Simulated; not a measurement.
**HgSe under changes of volume**

One of the cells (24.506 Å³/atom); the others are scaled copies at fixed shape and fractional positions:

```
Hg Se
1.0
     0.00000    2.90461    2.90461
     2.90461    0.00000    2.90461
     2.90461    2.90461    0.00000
Hg Se
1 1
Direct
  0.00000 0.00000 0.00000
  0.50000 0.50000 0.50000
```

Measurements of this composition are mostly on another form, of space group No. 216.

* Program: an electronic-structure code
* Functional: PBEsol
* Potentials or basis: all-electron LAPW, scalar-relativistic
* Cutoff: 216 eV (chosen from the basis error)
* Basis error allowed: 0.001 eV/atom
* k mesh: 8 × 8 × 8
* Occupations: fermi-dirac, width 0.05 eV
* Spin: no spin polarisation

| volume (Å³/atom) | energy over the lowest point (meV/atom) | pressure (GPa) |
| --- | --- | --- |
| 23.035 | 0.00 | -0.7 |
| 23.525 | ? | ? |
| 24.015 | 12.66 | -3.3 |
| 24.506 | 24.30 | -4.3 |
| 24.996 | 38.88 | -5.2 |
| 25.486 | 56.02 | -6.0 |
| 25.976 | 75.39 | -6.7 |

What does the run at 23.525 Å³/atom give?

Energy over the lowest point 4.40 meV/atom; pressure -2.1 GPa.

Worked out: A Birch-Murnaghan fit of order 3 (a polynomial in V^(-2/3)) to the other rows has its minimum at 22.79 Å³/atom, just outside them, with B0 = V·E''(V) = 72 GPa and B' = 5.2. It gives 4.40 meV/atom at 23.525 Å³/atom, against the run's 4.40, and -dE/dV = -2.1 GPa, against -2.1.

Energies are extrapolated to zero smearing.

Run times: 7 timed runs behind this (PBEsol single point; inputs of 2 atoms) took 8.9 to 13 s of wall time each (median 10 s), on one thread of AMD EPYC 7R43 (Zen 3). Launch command: `dft run input.yaml --threads 1 --pin off --max-ram 3072MiB --backend cpu --events-out ev --progress --plain --runs-dir out`. The hosts were shared with other jobs. The program was a development build.
